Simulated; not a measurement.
# B2W: the cost of one run

Method: DFT LDA, scalar-relativistic.

4 further runs of the same task are left out: 4 that didn't finish. Runs told in other sessions of the task aren't counted.

### 1 The structure to begin with

The structure is hexagonal, space group P6/mmm (No. 191). Conventional cell: a = 3.020 Å, b = 3.020 Å, c = 3.050 Å, α = 90.00°, β = 90.00°, γ = 120.00°. Around B (site symmetry -6m2) lie 3 B at 1.74 Å and 6 W at 2.32 Å. W (site symmetry 6/mmm) has 12 B at 2.32 Å in its first shell of neighbours.

As a file:

```
CELL_PARAMETERS angstrom
3.02000 0.00000 0.00000
-1.51000 2.61540 0.00000
0.00000 0.00000 3.05000
ATOMIC_POSITIONS crystal
B 0.33333 0.66667 0.50000
B 0.66667 0.33333 0.50000
W 0.00000 0.00000 0.00000
```

Atoms are numbered in the order of the input: B1, B2, W3.

### 2 After the deformation

Space group P6/mmm before, P-1 after.

### 3 All-electron LAPW

input.yaml reads:

```yaml
crystal:
  lattice:
    - [3.0200014205, -0.0151000071, -0.0151000071]
    - [-1.5230777, 2.6229479532, -0.0055269862]
    - [-0.01525, -0.01525, 3.05]
  atoms:
    - { symbol: B, position: [0.3333333333, 0.6666666667, 0.5] }
    - { symbol: B, position: [0.6666666667, 0.3333333333, 0.5] }
    - { symbol: W, position: [0.0, 0.0, 0.0] }
kpoints:
  mp_grid: { grid: [14, 14, 12] }
  band_path:
    path:
      - [0.0, 0.0, 0.0]
      - [0.0, 0.0, 0.5]
      - [-0.5, 0.5, 0.0]
      - [0.0, 0.0, 0.0]
      - [0.0, -0.5, 0.0]
      - [-0.5, 0.0, 0.5]
      - [0.0, 0.0, 0.0]
      - [-0.5, 0.0, 0.0]
      - [0.0, -0.5, 0.5]
    npoints: 5
scf:
  occupations: { method: fermi_dirac, width: 0.05 }
hamiltonian:
  xc: lda
  pseudopotentials: { kind: all_electron, lapw: { basis_error: 0.0005 } }
output:
  forces: true
  stress: true
  eigenvalues: true
```

Launch:

```sh
$ dft run input.yaml --threads 1 --pin off --max-ram 4096MiB --backend cpu --events-out ev --progress --plain --runs-dir out
```

What time and memory should one allow on 1 thread of AMD EPYC 7R43 (Zen 3), shared host?

About 4.3 min, with a peak of 3.3 GiB.
